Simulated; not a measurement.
LuSb:

```xyz
2
Lattice="0.0000 3.0393 3.0393 3.0393 0.0000 3.0393 3.0393 3.0393 0.0000" Properties=species:S:1:pos:R:3 pbc="T T T"
Lu    0.0000    0.0000    0.0000
Sb    3.0393    3.0393    3.0393
```

The cell is a database's computed one.

Base run:

```yaml
Program: an electronic-structure code
Functional: PBEsol
Potentials_or_basis: all-electron PAW datasets made for the crystal
Cutoff: 340 eV (chosen from the basis error)
k_mesh: 6 × 6 × 6
Occupations: fermi-dirac, width 0.05 eV
Spin: no spin polarisation
```

Its results: band gap on the k mesh none (metal or under the smearing width); pressure -2.5 GPa.

Problem. The run is repeated on the same cell with these changes: functional from PBEsol to PBE0; cutoff from 340 eV (chosen from the basis error) to 380 eV (chosen from the basis error). What comes out?

Solution. Band gap on the k mesh none (metal or under the smearing width); pressure 0.6 GPa.

Caveats: the k mesh is thin for a metal, which can move the energy by tens of meV per atom.

Wall time of the runs with 2 atoms in the input: PBEsol single point, 2.7 s; PBE0 single point, 5.3 min. They ran on 2 threads of Arm Neoverse V2. The times give a sense of scale, and aren't a controlled comparison. The hosts were shared, and the program was a development build.
